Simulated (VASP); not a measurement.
Runs of VASP 6.6.1 on MnAu2. The structure is tetragonal, space group I4/mmm (No. 139). Conventional cell: a = 3.363 Å, b = 3.363 Å, c = 8.592 Å, α = 90.00°, β = 90.00°, γ = 90.00°. Au (site symmetry 4mm) is surrounded by 5 Au at 2.58 to 2.93 Å and 4 Mn at 2.70 Å. Around Mn (site symmetry 4/mmm) lie 10 Au at 2.70 to 3.01 Å. 

```csv
task,level,potentials or basis,cell,cutoff (eV),gap on the mesh (eV),pressure (GPa),moment (μB),relaxed volume (Å³/atom)
relaxation of cell and atoms,PBEsol,"VASP PAW PBE potentials, release 64 (Au, Mn_pv)",relaxed,600,none,0.0,3.93,15.98
relaxation of cell and atoms,LDA,"VASP PAW LDA potentials, release 64 (Au, Mn_pv)",relaxed,600,none,0.0,(a),15.48
relaxation of cell and atoms,PBE,"VASP PAW PBE potentials, release 64 (Au, Mn_pv)",relaxed,600,none,0.0,(b),16.89
band structure,PBE,"VASP PAW PBE potentials, release 64 (Au, Mn_pv)",as given,520,-,-,4.00,-
```

Alike in all rows: spin collinear, ferromagnetic start; k mesh 8 × 8 × 8; smearing fermi-dirac 0.05 eV.

Task: Fill in the values left out.

Result: (a) 3.81; (b) 4.04.

Caveats: the PAW data sets were made with another functional, which shifts forces and pressure a little (some runs); spin-orbit coupling is left out, which moves the levels of the heavy elements (some runs).

A k mesh can miss the band edges, and the runs leave out spin-orbit coupling on Au.

A gap of «none» marks a metal or a gap under the smearing width.

Wall-clock times with 3 atoms in the input: PBE band structure, 11 min; LDA cell relaxation, 17 min; PBEsol cell relaxation, 19 min; PBE cell relaxation, 23 min. They ran on one MPI rank of Intel Xeon Platinum 8488C (Sapphire Rapids) or Intel Xeon Platinum 8559C (Emerald Rapids). Launch command: `mpirun -np 1 vasp_std > vasp.out`. This isn't a like-for-like benchmark. The hosts were shared, so the times are rough.
